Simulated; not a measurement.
## How fast does H move in BN?

Computed with DFT PBE+D3(BJ), scalar-relativistic, plane waves, PAW. (420 eV cutoff, 2×2×2 k-mesh, shifted by half a step, Gaussian smearing of 0.02 eV, no spin polarisation)

Host crystal, relaxed:

```xyz
2
Lattice="1.2531 0.7235 3.2949 -1.2531 0.7235 3.2949 0.0000 -1.4469 3.2949" Properties=species:S:1:pos:R:3 pbc="T T T"
B     0.0000    0.0000    9.8817
N     0.0000    0.0000    3.2890
```

In a supercell of 32 host sites with charge +1, interstitial H hops to an equivalent place, moving 2.51 Å. Climbing-image nudged elastic band at fixed cell; the order of the saddle wasn't checked, and the small cell leaves errors of about a tenth of an eV. Zero-point motion and tunnelling, which matter for H, are left out.

```
image path (Å) E − E(0) (eV)
    0      0.00          0.000
    1      0.96          0.895
    2      1.92          0.029
    3      2.88          0.891
    4      3.84          0.000
```

**Question.** What are the barriers forward and back, and what attempt frequency does the shape suggest?

**Answer.** Forward 0.89 eV, back 0.89 eV, the ends being level. For a sinusoidal profile E_b sin²(πx/l), with the H atom alone moving, ν = (1/l)√(E_b/2m) = 2.6×10¹³ s⁻¹, within an order of magnitude of the customary 10¹³ s⁻¹; a true prefactor needs the vibrations at the minimum and at the saddle.

**Question.** With ν = 10¹³ s⁻¹, give the forward jump rate along this one path, the wait 1/k for that jump, the diffusivity D ≈ l²k and the distance √(Dt) covered in an hour at 300, 600 and 1000 K, taking the host as solid throughout.

**Answer.** k = ν exp(−E_b/k_BT):
```tsv
T (K)	k (1/s)	wait (s)	D (cm²/s)	√(Dt) in 1 h (nm)
300	9.4×10⁻³	107	5.9×10⁻¹⁸	1.5
600	3.1×10⁵	3.3×10⁻⁶	1.9×10⁻¹⁰	8323
1000	3.1×10⁸	3.2×10⁻⁹	1.9×10⁻⁷	2.6×10⁵
```

D = l²k holds for six equivalent jumps in three dimensions (z l²k/6) and is a scale otherwise. Long-range transport needs a connected net of such jumps, and traps slow it. D is that of an interstitial already there. An error of 0.1 eV in the barrier changes k by a factor of 48 at 300 K and 3.2 at 1000 K.

Cost: 1 run of about 2.3 core-minutes, on AMD EPYC 9R45 (Zen 5) (shared hosts).